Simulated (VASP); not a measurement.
Crystal: CuPd.

```xyz
2
Lattice="1.3546 0.7821 4.2190 -1.3546 0.7821 4.2190 0.0000 -1.5641 4.2190" Properties=species:S:1:pos:R:3 pbc="T T T"
Pd    0.0000    0.0000    6.3284
Cu    0.0000    0.0000    0.0000
```

The cell comes from a database or a generator and needn't be the stable form of this composition.

* Program: VASP 6.6.1
* Task: relaxation of cell and atoms
* Functional: MS2
* Potentials or basis: VASP PAW PBE potentials, release 64 (Pd, Cu)
* Cutoff: 600 eV
* k mesh: 11 × 11 × 11
* Occupations: methfessel-paxton, width 0.1 eV
* Spin: no spin polarisation

At the start: pressure -4.6 GPa; volume 13.41 Å³/atom.

Task: How do energy, volume and symmetry change on relaxing?

Result: Over 12 steps the energy falls by 4.8 meV/atom and the volume is 13.05 Å³/atom (-2.7 %); space group R-3m (No. 166, to 0.05 Å).

The path:
| step | energy change (eV) | largest force (eV/Å) | pressure (GPa) | volume (Å³) |
| --- | --- | --- | --- | --- |
| 1 | 0.0000 | 0.0000 | -4.63 | 26.82 |
| 2 | 0.0058 | 0.0000 | 5.98 | 25.34 |
| 3 | -0.0094 | 0.0000 | -0.54 | 26.17 |
| 4 | -0.0093 | 0.0000 | 0.02 | 26.09 |
| 5 | -0.0093 | 0.0000 | 0.12 | 26.08 |
| 6 | -0.0096 | 0.0000 | 0.10 | 26.08 |
| 7 | -0.0096 | 0.0000 | 0.12 | 26.08 |
| 8 | -0.0096 | 0.0000 | 0.10 | 26.08 |
| 9 | -0.0096 | 0.0000 | 0.10 | 26.08 |
| 10 | -0.0097 | 0.0000 | -0.10 | 26.11 |
| 11 | -0.0097 | 0.0000 | -0.10 | 26.11 |
| 12 | -0.0097 | 0.0000 | 0.00 | 26.10 |

Final structure:
```cif
data_structure
_symmetry_space_group_name_H-M 'P 1'
_symmetry_Int_Tables_number 1
_cell_length_a 4.4775
_cell_length_b 4.4775
_cell_length_c 4.4775
_cell_angle_alpha 34.799
_cell_angle_beta 34.799
_cell_angle_gamma 34.799
_cell_volume 26.10
loop_
_atom_site_label
_atom_site_type_symbol
_atom_site_fract_x
_atom_site_fract_y
_atom_site_fract_z
_atom_site_occupancy
Pd1 Pd 0.50000 0.50000 0.50000 1
Cu1 Cu 0.00000 0.00000 0.00000 1
```

Caveat: the PAW data sets were made with another functional, which shifts forces and pressure a little.

The MS2 cell relaxation behind this (2 atoms in its input) took 49 min (wall time) on one MPI rank of Intel Xeon 6975P-C (Granite Rapids). Launch command: `mpirun -np 1 vasp_std > vasp.out`. The host was shared with other jobs.
